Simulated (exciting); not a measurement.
# MgTl (Pm-3m) in exciting: reference runs

Reference runs on MgTl: the cell as given.

Everything below comes from runs of exciting sodium. Logs are shortened: lines on timing, memory, paths and dates and some standing lists are left out, and cuts for length are marked.

## Step 1: The crystal as given

It takes space group Pm-3m (No. 221, cubic). The conventional cell has a = 3.628 Å, b = 3.628 Å, c = 3.628 Å, α = 90.00°, β = 90.00°, γ = 90.00°. Tl (site symmetry m-3m) has 8 Mg at 3.14 Å as nearest neighbours. Mg (site symmetry m-3m) has 8 Tl at 3.14 Å as nearest neighbours.

## Step 2: Single point, PBEsol

Contents of input.xml:

```xml
<input>
  <title>MgTl</title>
  <structure speciespath="./" tshift="false">
    <crystal scale="1">
      <basevect>6.855926380142 0.000000000000 0.000000000000</basevect>
      <basevect>0.000000000000 6.855926380142 0.000000000000</basevect>
      <basevect>0.000000000000 0.000000000000 6.855926380142</basevect>
    </crystal>
    <species speciesfile="Tl.xml" rmt="2.3">
      <atom coord="0.500000000000 0.500000000000 0.500000000000"/>
    </species>
    <species speciesfile="Mg.xml" rmt="2">
      <atom coord="0.000000000000 0.000000000000 0.000000000000"/>
    </species>
  </structure>
  <groundstate do="fromscratch" ngridk="7 7 7" rgkmax="7.8" gmaxvr="14" lmaxapw="10" lmaxmat="10" lmaxvr="8" xctype="GGA_PBE_SOL" stype="Fermi Dirac" swidth="0.00183747" nempty="10" ValenceRelativity="iora*" epsengy="1e-05" epspot="1e-05" maxscl="60" tforce="true" outputlevel="normal"/>
</input>
```

Potentials or basis: all-electron LAPW+lo, shipped species files, valence relativity iora*.

Started as:

```console
$ OMP_NUM_THREADS=1 exciting_smp
```

INFO.OUT:

```text
================================================================================
EXCITING SODIUM started
[... 10 lines left out ...]

 Lattice vectors (cartesian) :
      6.8559263801      0.0000000000      0.0000000000
      0.0000000000      6.8559263801      0.0000000000
      0.0000000000      0.0000000000      6.8559263801

 Reciprocal lattice vectors (cartesian) :
      0.9164604400      0.0000000000      0.0000000000
      0.0000000000      0.9164604400      0.0000000000
      0.0000000000      0.0000000000      0.9164604400

 Unit cell volume                           :     322.2540886815
 Brillouin zone volume                      :       0.7697348836

 Species :    1 (Tl)
     parameters loaded from                 :    Tl.xml
     name                                   :    thallium
     nuclear charge                         :     -81.00000000
     electronic charge                      :      81.00000000
     atomic mass                            :  372567.96410000
     muffin-tin radius                      :       2.30000000
     # of radial points in muffin-tin       :     450

     atomic positions (lattice) :
       1 :   0.50000000  0.50000000  0.50000000

 Species :    2 (Mg)
     parameters loaded from                 :    Mg.xml
     name                                   :    magnesium
     nuclear charge                         :     -12.00000000
     electronic charge                      :      12.00000000
     atomic mass                            :   44305.30463000
     muffin-tin radius                      :       2.00000000
     # of radial points in muffin-tin       :     300

     atomic positions (lattice) :
       1 :   0.00000000  0.00000000  0.00000000

 Total number of atoms per unit cell        :       2

 Spin treatment                             :    spin-unpolarised

 Number of Bravais lattice symmetries       :      48
 Number of crystal symmetries               :      48

 k-point grid                               :       7    7    7
 Total number of k-points                   :      20
 k-point set is reduced with crystal symmetries

 R^MT_min * |G+k|_max (rgkmax)              :       7.80000000
 Species with R^MT_min                      :       2 (Mg)
 Maximum |G+k| for APW functions            :       3.90000000
 Maximum |G| for potential and density      :      14.00000000

 G-vector grid sizes                        :      32    32    32
 Total number of G-vectors                  :   14939

 Maximum angular momentum used for
     APW functions                          :      10
     computing H and O matrix elements      :      10
     potential and density                  :       8
     inner part of muffin-tin               :       2

 Total nuclear charge                       :     -93.00000000
 Total electronic charge                    :      93.00000000
 Total core charge                          :      64.00000000
 Total valence charge                       :      29.00000000

 Number of empty states                     :      10
 Total number of valence states             :      25

 Maximum Hamiltonian size                   :     366
 Maximum number of plane-waves              :     341
 Total number of local-orbitals             :      25

 Exchange-correlation type                  :      22
[... 23 lines left out ...]
+ SCF iteration number :    1                                                  +
++++++++++++++++++++++++++++++++++++++++++++++++++++++++++++++++++++++++++++++++
 Total energy                               :    -20472.57061260
 _______________________________________________________________
 Fermi energy                               :         0.23542179
 Kinetic energy                             :     23712.76520955
 Coulomb energy                             :    -43793.04331778
 Exchange energy                            :      -386.18777457
 Correlation energy                         :        -6.10472981

 DOS at Fermi energy (states/Ha/cell)       :         6.00840839

 Electron charges :
     core                                   :        64.00000000
     core leakage                           :         0.00074243
     valence                                :        29.00000000
     interstitial                           :         4.39206837
     charge in muffin-tin spheres :
                  atom     1    Tl          :        78.35786266
                  atom     2    Mg          :        10.25006897
     total charge in muffin-tins            :        88.60793163
     total charge                           :        93.00000000

++++++++++++++++++++++++++++++++++++++++++++++++++++++++++++++++++++++++++++++++
+ SCF iteration number :    2                                                  +
++++++++++++++++++++++++++++++++++++++++++++++++++++++++++++++++++++++++++++++++
 Total energy                               :    -20478.88504026
 _______________________________________________________________
 Fermi energy                               :         0.23269287
 Kinetic energy                             :     23708.92149970
 Coulomb energy                             :    -43795.41347355
 Exchange energy                            :      -386.28701315
 Correlation energy                         :        -6.10605327

 DOS at Fermi energy (states/Ha/cell)       :         6.22794646

 Electron charges :
     core                                   :        64.00000000
     core leakage                           :         0.00072802
     valence                                :        29.00000000
     interstitial                           :         4.35878862
     charge in muffin-tin spheres :
                  atom     1    Tl          :        78.39015509
                  atom     2    Mg          :        10.25105630
     total charge in muffin-tins            :        88.64121138
     total charge                           :        93.00000000
[... 557 lines left out ...]
++++++++++++++++++++++++++++++++++++++++++++++++++++++++++++++++++++++++++++++++
+ SCF iteration number :   22                                                  +
++++++++++++++++++++++++++++++++++++++++++++++++++++++++++++++++++++++++++++++++
 Total energy                               :    -20482.98705048
 _______________________________________________________________
 Fermi energy                               :         0.22616784
 Kinetic energy                             :     23705.94741755
 Coulomb energy                             :    -43796.48198824
 Exchange energy                            :      -386.34548668
 Correlation energy                         :        -6.10699311

 DOS at Fermi energy (states/Ha/cell)       :         6.99544508

 Electron charges :
     core                                   :        64.00000000
     core leakage                           :         0.00071627
     valence                                :        29.00000000
     interstitial                           :         4.33470481
     charge in muffin-tin spheres :
                  atom     1    Tl          :        78.40647186
                  atom     2    Mg          :        10.25882334
     total charge in muffin-tins            :        88.66529519
     total charge                           :        93.00000000

 RMS change in effective potential (target) :  0.290126E-07  ( 0.100000E-04)
 Absolute change in total energy   (target) :  0.965509E-06  ( 0.100000E-04)
 Charge distance                   (target) :  0.603825E-09  ( 0.100000E-04)
 Abs. change in max-nonIBS-force   (target) :   0.00000      ( 0.500000E-04)

++++++++++++++++++++++++++++++++++++++++++++++++++++++++++++++++++++++++++++++++
| Convergency criteria checked for the last 2 iterations                       +
| Convergence targets achieved. Performing final SCF iteration                 +
++++++++++++++++++++++++++++++++++++++++++++++++++++++++++++++++++++++++++++++++
 Total energy                               :    -20482.98705083
 _______________________________________________________________
 Fermi energy                               :         0.22616784
 Kinetic energy                             :     23705.94741717
 Coulomb energy                             :    -43796.48198821
 Exchange energy                            :      -386.34548668
 Correlation energy                         :        -6.10699311

 DOS at Fermi energy (states/Ha/cell)       :         6.99544284

 Electron charges :
     core                                   :        64.00000000
     core leakage                           :         0.00071627
     valence                                :        29.00000000
     interstitial                           :         4.33470480
     charge in muffin-tin spheres :
                  atom     1    Tl          :        78.40647187
                  atom     2    Mg          :        10.25882333
     total charge in muffin-tins            :        88.66529520
     total charge                           :        93.00000000

++++++++++++++++++++++++++++++++++++++++++++++++++++++++++++++++++++++++++++++++
+ Self-consistent loop stopped                                                 +
++++++++++++++++++++++++++++++++++++++++++++++++++++++++++++++++++++++++++++++++
 STATE.OUT is written

--------------------------------------------------------------------------------
- Writing atomic positions and forces                                          -
--------------------------------------------------------------------------------

 Atomic positions (lattice) :
 atom     1  Tl  :     0.50000000    0.50000000    0.50000000
 atom     2  Mg  :     0.00000000    0.00000000    0.00000000

 Total atomic forces including IBS (cartesian) :
 atom     1  Tl  :     0.00000000    0.00000000    0.00000000
 atom     2  Mg  :    -0.00000000   -0.00000000   -0.00000000

 Atomic force components including IBS (cartesian) :
 atom     1  Tl  :    -0.00000000   -0.00000000    0.00000000   HF force
                 :     0.00000000    0.00000000    0.00000000   core correction
                 :    -0.00000000    0.00000000    0.00000000   IBS correction
 atom     2  Mg  :     0.00000000    0.00000000    0.00000000   HF force
                 :    -0.00000000    0.00000000   -0.00000000   core correction
                 :     0.00000000    0.00000000    0.00000000   IBS correction

********************************************************************************
[... 7 lines left out ...]
| EXCITING SODIUM stopped                                                      =
================================================================================
```

It took 81 s on 1 thread of Arm Neoverse V2, shared host; peak memory 0.14 GiB.

What came out:

```
Free energy                                       : -557370.4752 eV
Band gap on the k mesh                            : none (metal or under the smearing width)
All electrons inside the program's atomic spheres : Tl 78.41; Mg 10.26 (radii Tl 2.3, Mg 2.0 bohr)
```

Levels at points of the mesh, in eV from the Fermi level:
| k point | band 10 | band 11 | band 12 | band 13 | band 14 | band 15 | band 16 | band 17 | band 18 | band 19 |
| --- | --- | --- | --- | --- | --- | --- | --- | --- | --- | --- |
| (0.00, 0.00, 0.00) | -11.31 | -11.31 | -11.31 | -9.55 | 2.52 | 2.52 | 2.52 | 3.56 | 5.37 | 5.37 |

Caveat: the log's total energy holds no entropy term; the free energy is that total less TS from the occupations. Spin-orbit coupling is left out, which matters for the levels of Tl.
